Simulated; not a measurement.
GdMg under changes of volume

One of the cells (27.959 Å³/atom); the others are scaled copies at fixed shape and fractional positions:

```xyz
2
Lattice="3.8240 0.0000 0.0000 0.0000 3.8240 0.0000 0.0000 0.0000 3.8240" Properties=species:S:1:pos:R:3 pbc="T T T"
Gd    0.0000    0.0000    0.0000
Mg    1.9120    1.9120    1.9120
```

| Item | Value |
| --- | --- |
| Program | unnamed code |
| Functional | PBE |
| Potentials or basis | built-in PAW |
| Cutoff | 420 eV (not typed: the program's choice for these potentials) |
| k mesh | 7 × 7 × 7 |
| Occupations | fermi-dirac, width 0.05 eV |
| Spin | collinear spin, ferromagnetic start |
| Starting moments | [7.0, 0.0] μB |

```csv
volume (Å³/atom),energy over the lowest point (meV/atom),pressure (GPa)
26.282,16.62,3.0
26.841,7.89,2.0
27.400,2.45,1.2
27.959,0.00,0.3
28.518,0.25,-0.4
29.077,?,?
29.637,8.02,-1.7
```

Task: What does the run at 29.077 Å³/atom give?

Result: Energy over the lowest point 3.00 meV/atom; pressure -1.1 GPa.

Worked out: A Birch-Murnaghan fit of order 3 (a polynomial in V^(-2/3)) to the other rows has its minimum at 28.18 Å³/atom with B0 = V·E''(V) = 38 GPa and B' = 3.7. It gives 3.00 meV/atom at 29.077 Å³/atom, against the run's 3.00, and -dE/dV = -1.1 GPa, against -1.1.

Energies are extrapolated to zero smearing.

Caveats: without U or exact exchange the f levels are misplaced, which can close gaps and shift moments and volumes.

Time and hardware: 7 timed runs behind this (PBE single point; inputs of 2 atoms) took 2.8 to 4 s of wall time each (median 3.8 s), on 2 threads of Intel Xeon at 2.7 GHz. Launch command: `dft run input.yaml --threads 2 --pin off --max-ram 5120MiB --backend cpu --events-out ev --progress --plain --runs-dir out`. The hosts were shared, so the times are rough. The program was a development build.
